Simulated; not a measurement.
**WN2: the band gap up the ladder of functionals**

The task here is to estimate one member of a computed series from the others.

The runs shown are made with an electronic-structure code. PAW datasets, plane waves. Computed at 0 K without zero-point motion; spin polarisation is off.

**The cell**

The cell was relaxed beforehand with r2SCAN.

The symmetry is P6_3/mmc (No. 194, hexagonal); a = 2.916 Å, c = 7.747 Å in the conventional setting, 9.51 Å³ an atom. Around W lie 6 N at 2.09 Å; around N lie 1 N at 1.40 Å and 3 W at 2.09 Å.

The structure in full:

Space group P6_3/mmc (No. 194). a = 2.916 Å, b = 2.916 Å, c = 7.747 Å, α = 90.00°, β = 90.00°, γ = 120.00°
```json
{"atom": "W", "site": "2d", "symmetry": "-6m2", "x": "0.3333", "y": "0.6667", "z": "0.7500"}
{"atom": "N", "site": "4e", "symmetry": "3m.", "x": "0.0000", "y": "0.0000", "z": "0.9095"}
```

The first run:

input.yaml

```yaml
crystal:
  lattice:
    - [2.9159708017, 0.0, 0.0]
    - [-1.4579854009, 2.525304791, 0.0]
    - [0.0, 0.0, 7.7467071223]
  atoms:
    - { symbol: W, position: [0.3333333333, 0.6666666667, 0.75] }
    - { symbol: W, position: [0.6666666667, 0.3333333333, 0.25] }
    - { symbol: "N", position: [0.0, 0.0, 0.9095126547] }
    - { symbol: "N", position: [0.0, 0.0, 0.0904873453] }
    - { symbol: "N", position: [0.0, 0.0, 0.4095126547] }
    - { symbol: "N", position: [0.0, 0.0, 0.5904873453] }
kpoints:
  mp_grid: { grid: [12, 12, 4] }
  band_path:
    path:
      - [[0.0, 0.0, 0.0], [0.5, 2.735631380861e-17, 0.0], [0.3333333333333, 0.3333333333333, 0.0], [0.0, 0.0, 0.0], [0.0, 0.0, 0.5], [0.5, 2.735631380861e-17, 0.5], [0.3333333333333, 0.3333333333333, 0.5], [0.0, 0.0, 0.5]]
      - [[0.5, 2.735631380861e-17, 0.5], [0.5, 2.735631380861e-17, 0.0]]
      - [[0.3333333333333, 0.3333333333333, 0.5], [0.3333333333333, 0.3333333333333, 0.0]]
    npoints: 10
hamiltonian:
  xc: pbe
scf:
  occupations: { method: fermi_dirac, width: 0.02 }
  n_extra_bands: 5
output:
  forces: true
  stress: true
  eigenvalues: true
```

Launch:

```bash
$ dft run input.yaml --threads 4 --pin off --max-ram 5529MiB --backend cpu --events-out ev --progress --plain --runs-dir out
```

Among the steps run: Band structure with PBE; r2SCAN; HSE06; Single point with PBE+SOC; PBE0 at the same geometry; Single point with LDA; DDH-PBE0 at the same geometry; LC-ωPBE at the same geometry.

One table of the session follows, with a row left open; its other results are not shown here.

```
   level  gap (eV)
     PBE      1.28
  r2SCAN      1.41
   HSE06      1.91
 PBE+SOC         ?
    PBE0      2.55
     LDA      1.31
DDH-PBE0      1.64
 LC-ωPBE      5.96
```

Estimate the missing values for PBE+SOC.

The run gave: gap (eV): 1.10. In the column «gap (eV)» it is the lowest.

Meshes: PBE 12×12×4, r2SCAN 12×12×4, HSE06 6×6×2, PBE+SOC 12×12×4, PBE0 6×6×2, LDA 12×12×4, DDH-PBE0 6×6×2, LC-ωPBE 6×6×2.

What this shows: PBE+SOC gives the least gap, 1.10 eV, and LC-ωPBE the largest, 5.96 eV. Against HSE06, PBE is short by 0.63 eV, at 67 % of it, and r2SCAN 74 %. PBE0 lies 0.64 eV above HSE06, which differs from it by screening the long-range exchange.

To keep in mind: Warnings in the runs' records: stress scf threshold loose, stress exchange threshold loose.

Timing: 8 timed runs behind this (inputs of 6 atoms) needed 2.1 to 94 s of wall time each (median 22 s), on 4 threads of Arm Neoverse V1. For example: LDA single point, 2.1 s; PBE band structure, 3.9 s; r2SCAN single point, 6 s; LC-wPBE single point, 18 s; PBE0 single point, 36 s; HSE06 single point, 47 s. The times give a sense of scale, and aren't a controlled comparison. The hosts were shared, and the program was a development build.
